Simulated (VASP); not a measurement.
A run of VASP 6.6.1 is set up as follows.

File INCAR:

```
SYSTEM = RbCl
  ALGO = Normal
  EDIFF = 1E-7
  ENCUT = 520
  GGA = PE
  ISIF = 2
  ISMEAR = 0
  LASPH = .TRUE.
  LCHARG = .FALSE.
  LREAL = .FALSE.
  LWAVE = .FALSE.
  NBANDS = 15
  NELM = 100
  PREC = Accurate
  SIGMA = 0.02
```

The input KPOINTS:

```
k-points
0
G
  6 6 6
  0 0 0
```

Contents of POSCAR:

```
RbCl
1.0
    4.0769005882      0.0000000000      0.0000000000
    0.0000000000      4.0769005882      0.0000000000
    0.0000000000      0.0000000000      4.0769005882
Rb Cl
1 1
Direct
    0.0000000000      0.0000000000      0.0000000000
    0.5000000000      0.5000000000      0.5000000000
```

Potentials or basis: VASP PAW PBE potentials, release 64 (Rb_sv, Cl).

Run with:

```console
$ cat potpaw_PBE.64/Rb_sv/POTCAR potpaw_PBE.64/Cl/POTCAR > POTCAR
$ mpirun -np 1 vasp_std > vasp.out
```

Q: Estimate the pressure.

A: -0.8 GPa.

Q: What does it give for the band gap on the k mesh?

A: 4.53 eV, indirect (least direct gap 4.63 eV).

A k mesh can miss the band edges. As with any semilocal functional, this PBE gap is likely too small.

Run time: the PBE single point behind this (2 atoms in its input) took 7.3 s (wall time) on one MPI rank of Intel Xeon 6975P-C (Granite Rapids). The host was shared with other jobs, which can slow a run.
